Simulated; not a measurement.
## InGaAs₂: how the k-point mesh moves the results

All numbers below come from DFT PBE, scalar-relativistic, plane waves, PAW.

```
In Ga As
1.0
     2.10206    1.25946    6.99060
    -2.16458    1.27795    7.00648
    -0.01525   -2.36214    6.96753
In Ga As
1 1 2
Direct
  0.62434 0.61782 0.63166
  0.13148 0.12069 0.11311
  0.99095 0.02490 0.99502
  0.49374 0.49336 0.50479
```

The plane-wave cutoff is 420 eV and the occupation rule is Gaussian smearing, 0.1 eV. The spin treatment is unpolarised.

The atoms stay fixed while the k-point mesh is varied. ΔE is the energy extrapolated to zero smearing, less that of the reference run (8×8×8). The cell was strained and its atoms displaced at random, so that forces don't vanish. The meshes are Γ-centred. Pressure is positive in compression.

Times are rough; the reference took 2.1 min on 1 thread of Arm Neoverse V1 (shared host), peak memory 0.87 GiB.

Question: Tried: 1×1×1, 2×2×2, 4×4×4, 6×6×6, 8×8×8. From which k-point mesh on does the energy per atom stay within 100, 10 and 1 meV of the reference?

Answer: 4×4×4 for 100 meV, 6×6×6 for 10 meV, none but the reference for 1 meV. The reference itself isn't shown to be converged. At 6×6×6, where the energy is within 10 meV, force components already agree to within 0.007 eV/Å, where the largest force is 0.915 eV/Å.

```csv
mesh,ΔE (meV/atom),P (GPa),largest change of a force component (eV/Å),gap on mesh (eV),irreducible points,wall time (s)
1×1×1,4038,34.84,3.663,0.068,1,2.5
2×2×2,516,3.62,0.577,0.188,8,2.5
4×4×4,35.2,-0.17,0.037,0.178,36,12
6×6×6,4.07,-0.41,0.007,0.094,112,55
8×8×8,0.00,-0.44,0.000,0.065,260,130
```